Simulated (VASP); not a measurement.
Write the native input for VASP 6.6.1 that does the following.

| Item | Value |
| --- | --- |
| Task | single point |
| Functional | PBE |
| Potentials or basis | VASP PAW PBE potentials, release 64 (Cd, Te) |
| Cutoff | 520 eV |
| k mesh | 9 × 9 × 6 |
| Occupations | gaussian, width 0.05 eV |
| Spin | no spin polarisation |
| Dipole correction | no |
| Further INCAR settings | ALGO = Fast; EDIFF = 1e-07; NBANDS = 26 |

The structure of CdTe lies in POSCAR:

```
CdTe
1.0
    4.8898574892      0.0000000000      0.0000000000
   -2.4449287446      4.2347408065      0.0000000000
    0.0000000000      0.0000000000      7.5673089433
Cd Te
2 2
Direct
    0.3333333300      0.6666666700      0.0332487731
    0.6666666700      0.3333333300      0.5332487731
    0.3333333300      0.6666666700      0.3417512269
    0.6666666700      0.3333333300      0.8417512269
```

Measurements of this composition are mostly on another form, of space group No. 216.

The cell isn't the ideal one: strained and moved within a subgroup.

One way to write it, as run:

INCAR

```
SYSTEM = CdTe
PREC = Accurate
ENCUT = 520
EDIFF = 1E-7
ISMEAR = 0
SIGMA = 0.05
LREAL = .FALSE.
LASPH = .TRUE.
NELM = 100
ALGO = Fast
ISIF = 2
LWAVE = .FALSE.
LCHARG = .TRUE.
GGA = PE
LELF = .TRUE.
LVHAR = .TRUE.
NBANDS = 26
```

KPOINTS

```
regular mesh
0
G
  9 9 6
  0 0 0
```

Potentials or basis: VASP PAW PBE potentials, release 64 (Cd, Te).

The run is started by

```console
$ cat potpaw_PBE.64/Cd/POTCAR potpaw_PBE.64/Te/POTCAR > POTCAR
$ mpirun -np 1 vasp_std > vasp.out
```

It gave:

```
Pressure               : 5.2 GPa
Largest force          : 5.777 eV/Å
Band gap on the k mesh : 0.50 eV, direct
```

Caveat: spin-orbit coupling is left out, which moves the levels of the heavy elements; forces of over 1 eV/Å show positions far from the minimum, so gaps and moduli don't describe the material at rest.

It took 82 s on 1 thread of Intel(R) Xeon(R) 6975P-C (Granite Rapids) (shared host), peak memory 0.36 GiB.
